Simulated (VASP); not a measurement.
# Cu2O (Cuprite) (Pn-3m) in VASP: notebook, part 2 of 2

VASP 6.6.1. The steps go on from the part before.

## 3. Single point, PBE

INCAR

```
  ALGO = Fast
  EDIFF = 1E-6
  ENCUT = 520
  GGA = PE
  ISIF = 2
  ISMEAR = 0
  LASPH = T
  LCHARG = T
  LELF = T
  LREAL = F
  LVHAR = T
  LWAVE = F
  NELM = 60
  PREC = Accurate
  SIGMA = 0.011
```

KPOINTS

```
k-points
0
Gamma
  6 6 6
```

POSCAR

```
Cu2O
1.0
    4.2600000000      0.0000000000      0.0000000000
    0.0000000000      4.2600000000      0.0000000000
    0.0000000000      0.0000000000      4.2600000000
Cu O
4 2
Direct
    0.7500000000      0.2500000000      0.7500000000
    0.7500000000      0.7500000000      0.2500000000
    0.2500000000      0.7500000000      0.7500000000
    0.2500000000      0.2500000000      0.2500000000
    0.5000000000      0.5000000000      0.5000000000
    0.0000000000      0.0000000000      0.0000000000
```

Potentials or basis: VASP PAW PBE potentials, release 64 (Cu, O).

Started as:

```bash
cat potpaw_PBE.64/Cu/POTCAR potpaw_PBE.64/O/POTCAR > POTCAR
mpirun -np 1 vasp_std > vasp.out
```

OUTCAR:

```text
EDIFF = 1E-6
   ENCUT = 520
   GGA = PE
   ISIF = 2
   ISMEAR = 0
   LASPH = T
   LREAL = F
   NELM = 60
   PREC = Accurate

 ion  position               nearest neighbor table
   1  0.750  0.250  0.750-   5 1.84   6 1.84
   2  0.750  0.750  0.250-   5 1.84   6 1.84
   3  0.250  0.750  0.750-   5 1.84   6 1.84
   4  0.250  0.250  0.250-   5 1.84   6 1.84
   5  0.500  0.500  0.500-   1 1.84   2 1.84   3 1.84   4 1.84
   6  0.000  0.000  0.000-   1 1.84   2 1.84   3 1.84   4 1.84

  LATTYP: Found a simple cubic cell.
 ALAT       =     4.2600000000

  Lattice vectors:

 A1 = (   4.2600000000,   0.0000000000,   0.0000000000)
 A2 = (   0.0000000000,   4.2600000000,   0.0000000000)
 A3 = (   0.0000000000,   0.0000000000,   4.2600000000)

Analysis of symmetry for initial positions (statically):
=====================================================================
 Subroutine PRICEL returns:
 Original cell was already a primitive cell.

 Routine SETGRP: Setting up the symmetry group for a
 simple cubic supercell.

 Subroutine GETGRP returns: Found 48 space group operations
 (whereof 24 operations were pure point group operations)
 out of a pool of 48 trial point group operations.

The static configuration has the point symmetry T_d .
 The point group associated with its full space group is O_h .

Analysis of symmetry for dynamics (positions and initial velocities):
=====================================================================
 Subroutine PRICEL returns:
 Original cell was already a primitive cell.

 Routine SETGRP: Setting up the symmetry group for a
 simple cubic supercell.

 Subroutine GETGRP returns: Found 48 space group operations
 (whereof 24 operations were pure point group operations)
 out of a pool of 48 trial point group operations.

The dynamic configuration has the point symmetry T_d .
 The point group associated with its full space group is O_h .

 Subroutine INISYM returns: Found 48 space group operations
 (whereof 24 operations are pure point group operations),
 and found     1 'primitive' translations

----------------------------------------------------------------------------------------

                                     Primitive cell

  volume of cell :      77.3088

  direct lattice vectors                    reciprocal lattice vectors
     4.260000000  0.000000000  0.000000000     0.234741784  0.000000000  0.000000000
     0.000000000  4.260000000  0.000000000     0.000000000  0.234741784  0.000000000
     0.000000000  0.000000000  4.260000000     0.000000000  0.000000000  0.234741784

  length of vectors
     4.260000000  4.260000000  4.260000000     0.234741784  0.234741784  0.234741784

  position of ions in fractional coordinates (direct lattice)
     0.750000000  0.250000000  0.750000000
     0.750000000  0.750000000  0.250000000
     0.250000000  0.750000000  0.750000000
     0.250000000  0.250000000  0.250000000
     0.500000000  0.500000000  0.500000000
     0.000000000  0.000000000  0.000000000

[... 32 lines left out ...]

 Found     20 irreducible k-points:

 Following reciprocal coordinates:
            Coordinates               Weight
  0.000000  0.000000  0.000000      1.000000
  0.166667  0.000000  0.000000      6.000000
  0.333333  0.000000  0.000000      6.000000
  0.500000  0.000000  0.000000      3.000000
  0.166667  0.166667  0.000000     12.000000
  0.333333  0.166667  0.000000     24.000000
[... 12 lines left out ...]
  0.500000  0.500000  0.333333      6.000000
  0.500000  0.500000  0.500000      1.000000
   k-points           NKPTS =     20   k-points in BZ     NKDIM =     20   number of bands    NBANDS=     33
   number of dos      NEDOS =    301   number of ions     NIONS =      6
   total plane-waves  NPLWV =  32768
   dimension x,y,z NGX =    32 NGY =   32 NGZ =   32
   dimension x,y,z NGXF=    64 NGYF=   64 NGZF=   64
   ions per type =               4   2
   NGX,Y,Z   is equivalent  to a cutoff of  12.49, 12.49, 12.49 a.u.
   NGXF,Y,Z  is equivalent  to a cutoff of  24.98, 24.98, 24.98 a.u.
 SYSTEM =  unknown system
   PREC   = accura    normal or accurate (medium, high low for compatibility)
   ISTART =      0    job   : 0-new  1-cont  2-samecut
   ICHARG =      2    charge: 1-file 2-atom 10-const
   ISPIN  =      1    spin polarized calculation?
   LNONCOLLINEAR =      F non collinear calculations
   LSORBIT =      F    spin-orbit coupling
   LASPH  =      T    aspherical Exc in radial PAW
   ENCUT  =  520.0 eV  38.22 Ry    6.18 a.u.   7.92  7.92  7.92*2*pi/ulx,y,z
   NELM   =     60;   NELMIN=  2; NELMDL= -5     # of ELM steps
   EDIFF  = 0.1E-05   stopping-criterion for ELM
   LREAL  =      F    real-space projection
   EDIFFG = 0.1E-04   stopping-criterion for IOM
   NSW    =      0    number of steps for IOM
   IBRION =     -1    ionic relax: 0-MD 1-quasi-New 2-CG
   NFREE  =      0    steps in history (QN), initial steepest desc. (CG)
   ISIF   =      2    stress and relaxation
   ISYM   =      2    0-nonsym 1-usesym 2-fastsym
   POTIM  = 0.5000    time-step for ionic-motion
   TEBEG  =    0.0;   TEEND  =   0.0 temperature during run
   PSTRESS=    0.0 pullay stress
   NELECT =      56.0000    total number of electrons
   NUPDOWN=      -1.0000    fix difference up-down
   EMIN   =  10.00;   EMAX   =-10.00  energy-range for DOS
   EFERMI =   0.00;   METHOD = LEGACY
   ISMEAR =     0;   SIGMA  =   0.01  broadening in eV -4-tet -1-fermi 0-gaus
   EFERMI_NEDOS =   21; number of points for ismear=-14 and -15
   IALGO  =     68    algorithm
   IMIX   =      4    mixing-type and parameters
     AMIX     =   0.40;   BMIX     =  1.00
     AMIX_MAG =   1.60;   BMIX_MAG =  1.00
  volume/ion in A,a.u.               =      12.88        86.95
  Fermi-wavevector in a.u.,A,eV,Ry     =   1.470261  2.778391 29.411289  2.161669
  Thomas-Fermi vector in A             =   2.585540
   LORBIT       =      0    0 simple, 1 ext, 2 COOP (PROOUT), +10 PAW based schemes
   GGA     = PE    functional components
   LHFCALC =     F    Hartree Fock is set to
   AEXX    =    0.0000 exact exchange contribution
   IVDW    =     0    specifies the selected vdW correction
   LEPSILON=     F    determine dielectric tensor
   LRPA    =     F    only Hartree local field effects (RPA)
 non-spin polarized calculation
 RMM-DIIS sequential band-by-band and
 Gauss-broadening in eV      SIGMA  =   0.01
  energy-cutoff  :      520.00
  volume of cell :       77.31
 maximum number of plane-waves:      2103
 NGX is ok and might be reduce to    32
   NGX = 15   NGY = 15   NGZ = 15

 number of electron      56.0000098 magnetization

 Free energy of the ion-electron system (eV)
  ---------------------------------------------------
  ext. energy  EPLUGINS =         0.00000000
  ---------------------------------------------------
  free energy    TOTEN  =       -27.25361334 eV

  energy without entropy =      -27.25361334  energy(sigma->0) =      -27.25361334

 E-fermi :   4.8809     XC(G=0): -11.0457

 val. band max:        4.7747186413   @ k =   0.0000   0.0000   0.0000
 cond. band min:       5.3135152741   @ k =   0.0000   0.0000   0.0000
 fundamental gap:      0.5387966328
 Fermi energy:         4.8809239135

 k-point     1 :       0.0000    0.0000    0.0000
  band No.  band energies     occupation
      1     -15.3849      2.00000
      2     -14.6465      2.00000
      3      -2.4724      2.00000
      4      -2.4724      2.00000
      5      -2.4724      2.00000
      6      -0.0895      2.00000
[... 709 lines left out ...]
     32       9.6708      0.00000
     33       9.6728      0.00000

------------------------ aborting loop because EDIFF is reached ----------------------------------------

  FORCE on cell =-STRESS in cart. coord.  units (eV):
  Direction    XX          YY          ZZ          XY          YZ          ZX
  --------------------------------------------------------------------------------------
  -------------------------------------------------------------------------------------
  Total        1.9675508      1.9675508      1.9675508      0.0000000     -0.0000000      0.0000000
  in kB       40.7762935     40.7762935     40.7762935      0.0000000     -0.0000000      0.0000000
  external PRESSURE =      40.7762935 kB  Pullay stress =       0.0000000 kB

 VOLUME and BASIS-vectors are now :
 -----------------------------------------------------------------------------
  energy-cutoff  :      520.00
  volume of cell :       77.31
      direct lattice vectors                 reciprocal lattice vectors
     4.260000000  0.000000000  0.000000000     0.234741784  0.000000000  0.000000000
     0.000000000  4.260000000  0.000000000     0.000000000  0.234741784  0.000000000
     0.000000000  0.000000000  4.260000000     0.000000000  0.000000000  0.234741784

 POSITION                                       TOTAL-FORCE (eV/Angst)
 -----------------------------------------------------------------------------------
      3.19500      1.06500      3.19500        -0.000000     -0.000000      0.000000
      3.19500      3.19500      1.06500         0.000000     -0.000000     -0.000000
      1.06500      3.19500      3.19500        -0.000000      0.000000     -0.000000
      1.06500      1.06500      1.06500        -0.000000      0.000000      0.000000
      2.13000      2.13000      2.13000        -0.000000     -0.000000      0.000000
      0.00000      0.00000      0.00000        -0.000000      0.000000      0.000000
 -----------------------------------------------------------------------------------
    total drift:                               -0.000000      0.000000      0.000000

  FREE ENERGIE OF THE ION-ELECTRON SYSTEM (eV)
  ---------------------------------------------------
  free  energy   TOTEN  =       -27.2536133402 eV

  energy  without entropy=      -27.2536133402  energy(sigma->0) =      -27.25361334
```

Wall time 22 s (1 thread of Intel Xeon 6975P-C (Granite Rapids), shared host); peak memory 0.19 GiB.

Results:

```
Free energy            : -27.2536 eV
Pressure               : 4.1 GPa
Band gap on the k mesh : 0.54 eV, direct
```

## 4. For comparison

An earlier run on the cell as given: functional PBE; potentials or basis VASP PAW PBE potentials, release 64 (Cu, O); cutoff 520 eV; k mesh 6 × 6 × 6; occupations fermi-dirac, width 0.05 eV; no spin polarisation.

- Pressure: 4.0 GPa
- Band gap on the k mesh: 0.54 eV, direct

## 5. Summary

```csv
level,potentials or basis,k mesh,cutoff (eV),smearing,gap on the mesh (eV),pressure (GPa)
LDA,"VASP PAW LDA potentials, release 64 (Cu, O)",9 × 9 × 9,900,gaussian 0.05 eV,0.55,-7.3
PBE,"VASP PAW PBE potentials, release 64 (Cu, O)",6 × 6 × 6,520,gaussian 0.011 eV,0.54,4.1
PBE,"VASP PAW PBE potentials, release 64 (Cu, O)",6 × 6 × 6,520,fermi-dirac 0.05 eV,0.54,4.0
```

Alike in all rows: task single point; no spin polarisation; cell as given.

Caveats: an odd mesh through Γ misses points on the zone boundary, where band edges often lie (some runs).

Total energies depend on the potentials used, so only differences within one code and one set of settings carry meaning.

## 6. How close it comes

Step 2. The gap isn't set beside the deposited one, since this odd mesh misses points on the zone boundary.

Step 3. Against the measured gap of Cu2O, 2.17 eV (direct; quoted in “Importance of surface oxygen vacancies for ultrafast hot carrier relaxation and transport in Cu2O”, 2021, arxiv:2103.03167), the calculated 0.54 eV is off by -1.63 eV. So large a miss can be the level of theory's own, or it may mean another phase, state or a wrong row. The value is that of PBE on a finite k mesh, which can miss the band edges, without temperature or zero-point motion. Semilocal functionals fall short of measured gaps as a rule.
